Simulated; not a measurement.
The calculation used DFT PBE, scalar-relativistic, plane waves, PAW. Settings: cutoff 420 eV, Γ-centred meshes spaced at most about 0.3 Å⁻¹, and about 0.25 Å⁻¹ or finer for metals (2π included), Gaussian smearing. No spin polarisation in the final relaxations.

All energies are static (0 K, no zero-point motion).

Two relaxed structures of TiSi:

A.

```yaml
crystal:
  lattice:
    - [1.82319, -2.09917, 0.00000]
    - [1.82319, 2.09917, 0.00000]
    - [0.00000, 0.00000, 3.81547]
  atoms:
    - { symbol: Ti, position: [0.50000, 0.50000, 0.00000] }
    - { symbol: Si, position: [0.00000, 0.00000, 0.50000] }
```

B.

```yaml
crystal:
  lattice:
    - [2.63415, 0.00000, 0.00000]
    - [0.00000, 2.63415, 0.00000]
    - [0.00000, 0.00000, 5.05904]
  atoms:
    - { symbol: Ti, position: [0.00000, 0.00000, 0.50000] }
    - { symbol: Si, position: [0.00000, 0.00000, 0.00000] }
```

Question: Which form is favoured at zero pressure, and by what margin per atom?

Answer: A is lower, by 1.01 eV/atom. A has Ti and Si ordered on fcc sites, space group Cmmm (No. 65), 14.6 Å³/atom and no gap on its mesh; B has space group P4/mmm (No. 123), 17.6 Å³/atom and no gap. Counting Si atoms around Ti (those within 1.25 times the shortest such distance or 1.15 times the sum of covalent radii, 1.27 where that leaves under three), A has Ti 8 and B has Ti 2. The denser one is the lower, and pressure would at first widen the difference. Origin: A is a cell as deposited in COD, relaxed; B was invented. A third cell relaxed alike, in C2/m, lies 60 meV/atom below the lower of the two; the P4/mmm cell fell into it when its atoms were moved at random. The part of the Crystallography Open Database at hand lists TiSi in space group No. 25, which no cell shown has.

Cells relaxed within their symmetry can be saddle points.

Run times: 3 of the runs behind this (PBE cell relaxation; inputs of 2 to 8 atoms) needed 62 s to 9.4 min of wall time each, on one thread of AMD EPYC (Zen 3). Launch command: `dft run input.yaml --threads 1 --pin off --max-ram 2560MiB --backend cpu --events-out ev --progress --plain --runs-dir out`. The hosts were shared, and the program was a development build.
